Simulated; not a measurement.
This script for cell relaxations under several functionals of BN, space group F-43m with the program, Python API holds a mistake.

`lattice_bn.py`
```python
"""How the lattice of BN depends on the functional."""

import dft as az
import numpy as np

params = {
    "mesh": (8, 8, 8),
}

def edges_and_angles(cell):
    cell = np.asarray(cell)
    a, b, c = np.linalg.norm(cell, axis=1)
    cosines = cell[1] @ cell[2] / (b * c), cell[0] @ cell[2] / (a * c), cell[0] @ cell[1] / (a * b)
    return (a, b, c, *np.degrees(np.arccos(cosines)))


def main() -> None:
    lattice = az.Lattice.of(
        (0.0, 1.8075, 1.8075),
        (1.8075, 0.0, 1.8075),
        (1.8075, 1.8075, 0.0),
    )
    sites = [
        ("B", (0.0, 0.0, 0.0)),
        ("N", (0.25, 0.25, 0.25)),
    ]
    system = az.Crystal(lattice=lattice)
    for symbol, position in sites:
        system = system.atom(symbol, position)

    base = system
    base = base.basis(18 * az.Ha)
    base = base.kpoints(*params["mesh"])
    base = base.occupations(az.OccupationsMethod.COLD, width=10 * az.meV)
    base = base.relax(cell=True, max_steps=30)

    levels = [("revpbe", "d3bj"), ("pbe", "d4"), ("pbesol", "none")]
    print("level            a       b       c    alpha   beta  gamma  V/atom  steps")
    for name, dispersion in levels:
        seen = []
        run = base.functional(name, dispersion=dispersion).session().plan()
        outcome = run.execute(on_event=lambda e: seen.append(e) if e["event"] == "relax_step" else None)
        cell = outcome.lattice.cell_ang
        label = name if dispersion == "none" else f"{name}+{dispersion}"
        print("{:13s} {:7.4f} {:7.4f} {:7.4f} {:6.2f} {:6.2f} {:6.2f}".format(label, *edges_and_angles(cell)), f"{abs(np.linalg.det(cell)) / len(outcome.lattice.sites):7.3f} {len(seen):5d}")


if __name__ == "__main__":
    main()
```

```console
$ python lattice_bn.py
Traceback (most recent call last):
  File "lattice_bn.py", line 49, in <module>
    main()
    ~~~~^^
  File "lattice_bn.py", line 32, in main
    base = base.basis(18 * az.Ha)
           ^^^^^^^^^^
AttributeError: 'Crystal' object has no attribute 'basis'
$ echo $?
1
```

What is wrong, and how is it mended?

The fault: settings are called on the crystal, without .calculation(). The correction:

```diff
--- before
+++ after
@@ -30,3 +30,3 @@
 
-    base = system
+    base = system.calculation()
     base = base.basis(18 * az.Ha)
```

The mended script runs so:

```console
$ python lattice_bn.py
level            a       b       c    alpha   beta  gamma  V/atom  steps
revpbe+d3bj    2.5469  2.5469  2.5469  60.00  60.00  60.00   5.841     4
pbe+d4         2.5505  2.5505  2.5505  60.00  60.00  60.00   5.866     4
pbesol         2.5497  2.5497  2.5497  60.00  60.00  60.00   5.860     4
```

Notes:
- Forces vanish by symmetry, so the ions can't move, and the end may be a saddle.
- Edges and angles are those of the cell as typed, here a primitive one, not of the conventional cell.
- The structure is a deposited one; some such entries were measured under pressure or heat, so a shift against it needn't be the functional's error alone.
- Finished in 11 s on 1 thread of Arm Neoverse V2, with other jobs on the host, peak memory 0.34 GiB.
